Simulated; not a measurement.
KF (started from an entry of an open crystallographic database) (r2SCAN geometry), in the program:

```cif
data_structure
_symmetry_space_group_name_H-M 'Fm-3m'
_symmetry_Int_Tables_number 225
_cell_length_a 5.3179
_cell_length_b 5.3179
_cell_length_c 5.3179
_cell_angle_alpha 90.000
_cell_angle_beta 90.000
_cell_angle_gamma 90.000
_cell_volume 150.39
loop_
_atom_site_label
_atom_site_type_symbol
_atom_site_symmetry_multiplicity
_atom_site_Wyckoff_symbol
_atom_site_fract_x
_atom_site_fract_y
_atom_site_fract_z
_atom_site_occupancy
K1 K 4 a 0.00000 0.00000 0.00000 1
F1 F 4 b 0.50000 0.00000 0.00000 1
```

G0W0@PBE with 206 empty bands, a screening cutoff of 180 eV and a 6×6×6 mesh (PAW, contour deformation) gives 9.752 eV over the mesh points, from a PBE gap of 6.259 eV; it sums over 214 bands with 181 plane waves in the screening and a wave cutoff of 420 eV. G0W0 values are finite-basis, finite-mesh values. (Simulation; spin polarisation is off.)

(1) Estimate the gap with potentials of the kind norm-conserving.

(2) Estimate the gap with starting point HSE06.

(3) Estimate the gap with mesh 8×8×8, empty bands 61, screening cutoff 80 eV.

Answers

(1) 9.745 eV (-0.007 eV), from a Kohn-Sham gap of 6.250 eV.

(2) 10.658 eV (+0.906 eV), from a Kohn-Sham gap of 8.264 eV.

(3) 9.603 eV (-0.149 eV), from a Kohn-Sham gap of 6.259 eV.

Cost: 4 timed runs behind this (inputs of 2 atoms) took 55 s to 6.1 min of wall time each, on one NVIDIA H100 GPU, with 2 threads of AMD EPYC 7R13 (Zen 3). The hosts were shared with other jobs. The program was a development build.
